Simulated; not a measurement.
**KBr: equation of state with r2SCAN**

The system is KBr.

```
Br K
1.0
     0.00000    3.30000    3.30000
     3.30000    0.00000    3.30000
     3.30000    3.30000    0.00000
Br K
1 1
Direct
  0.50000 0.50000 0.50000
  0.00000 0.00000 0.00000
```

| Property | Result |
| --- | --- |
| Program | unnamed code |
| Task | equation of state |
| Functional | r2SCAN |
| Potentials or basis | all-electron LAPW, scalar-relativistic |
| Basis error allowed | 0.001 eV/atom |
| k mesh | 7 × 7 × 7 |
| Occupations | fermi-dirac, width 0.05 eV |
| Spin | no spin polarisation |

The equilibrium volume is 36.06 Å³/atom, the bulk modulus is 15.9 GPa and the pressure derivative of the bulk modulus is 4.9.

Energy against volume, from the lowest point:
```csv
volume (Å³/atom),energy (meV/atom)
33.781,8.10
34.500,3.62
35.218,1.00
35.937,0.00
36.656,0.45
37.374,2.21
38.093,5.11
```

All runs of the series together: 46 s on 1 thread of AMD EPYC 7R43 64-Core Processor (Zen 3), on a shared host.

Zero-point motion and thermal expansion aren't in these numbers.
